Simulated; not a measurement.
Run this with the Python package of the program (0.2.0) and show what comes out.

The script, `drho.py`:
```python
# -*- coding: utf-8 -*-
'''Density of NbIr3 less that of its sublattices.'''

import warnings

import dft as az
import numpy as np

vectors0 = np.array([
    [3.893, 0.0, 0.0],
    [0.0, 3.893, 0.0],
    [0.0, 0.0, 3.893],
])
sites = [
    ('Nb', (0.0, 0.0, 0.0)),
    ('Ir', (0.0, 0.5, 0.5)),
    ('Ir', (0.5, 0.0, 0.5)),
    ('Ir', (0.5, 0.5, 0.0)),
]


def on_lattice(cell):
    crystal = az.Crystal(lattice=az.Lattice.of(cell))
    for symbol, position in sites:
        crystal = crystal.atom(symbol, position)
    return crystal


def main():
    warnings.simplefilter('ignore', az.DeckWarning)

    # one cutoff and one grid for all runs, so that the fields can be subtracted
    def solve(crystal):
        return (
            crystal.calculation()
            .functional(az.Functional.LDA)
            .occupations('fermi_dirac')
            .basis(460, grid_basis='typed')  # plane waves up to this kinetic energy
            .kpoints(6, 6, 6)  # the mesh must be finer for metals
            .density()
            .run(threads=1)
        )


    whole = solve(on_lattice(vectors0))
    difference = whole.density().channels[0].density_e_per_ang3.copy()
    binding = whole.report['free_energy_ev']
    for element in ['Nb', 'Ir']:
        part = az.Crystal(lattice=az.Lattice.of(vectors0))
        for symbol, position in sites:
            if symbol == element:
                part = part.atom(symbol, position)
        alone = solve(part)
        difference -= alone.density().channels[0].density_e_per_ang3
        binding -= alone.report['free_energy_ev']
        print(f'{element} sublattice: {alone.report["n_electrons"]:g} electrons, {alone.report["n_iterations"]} iterations')

    voxel = abs(np.linalg.det(vectors0)) / difference.size
    print(f'energy of the crystal less its unpolarised sublattices: {binding / len(sites):.4f} eV/atom')
    print(f'net charge of the difference {difference.sum() * voxel:.5f} e, charge moved {0.5 * np.abs(difference).sum() * voxel:.3f} e')
    print(f'extremes {difference.min():.4f} and {difference.max():.4f} e/A^3')
    for (symbol, position) in sites:
        index = tuple(int(round(p * n)) % n for p, n in zip(position, difference.shape))
        print(f'  change of the pseudo-density at the grid point nearest {symbol}: {difference[index]:+.4f} e/A^3')
    profile = difference.mean(axis=(0, 1))
    print('planar mean along the third vector:', np.round(profile[:: max(len(profile) // 12, 1)], 4))


if __name__ == '__main__':
    main()
```

```console
$ python drho.py
Nb sublattice: 13 electrons, 6 iterations
Ir sublattice: 51 electrons, 6 iterations
energy of the crystal less its unpolarised sublattices: -3.1167 eV/atom
net charge of the difference 0.00000 e, charge moved 0.754 e
extremes -0.2785 and 0.1170 e/A^3
  change of the pseudo-density at the grid point nearest Nb: -0.0199 e/A^3
  change of the pseudo-density at the grid point nearest Ir: -0.0362 e/A^3
  change of the pseudo-density at the grid point nearest Ir: -0.0362 e/A^3
  change of the pseudo-density at the grid point nearest Ir: -0.0362 e/A^3
planar mean along the third vector: [-0.0187 -0.0069  0.0071  0.0129  0.0136  0.0015 -0.0123 -0.0066 -0.0066
 -0.0123  0.0015  0.0136  0.0129  0.0071 -0.0069]
```

What to keep in mind:
- The mesh is modest for a metal, so energies can be off by several to tens of meV an atom and pressures by half a GPa or more; differences at equal mesh fare better.
- Spin-orbit coupling, which matters for elements this heavy, is left out.
- The fields are valence quantities on the plane-wave grid; their values near the nuclei depend on the potentials.
- The starting cell is as deposited in a crystallographic database; the results hold for this polymorph, which needn't be the stable one.
- Charge moved counts every rearrangement, bonding and polarisation too, and is no transfer between atoms; the bare sublattices are artificial references. Values near the nuclei depend on the potentials.
- Run time: 5.7 s on 1 thread of Arm Neoverse V1 (shared host), peak memory 0.4 GiB.

(A comment or docstring line of the script was reworded after the run, the code is as it ran; lines on the test bed's own set-up are left out of the output.)
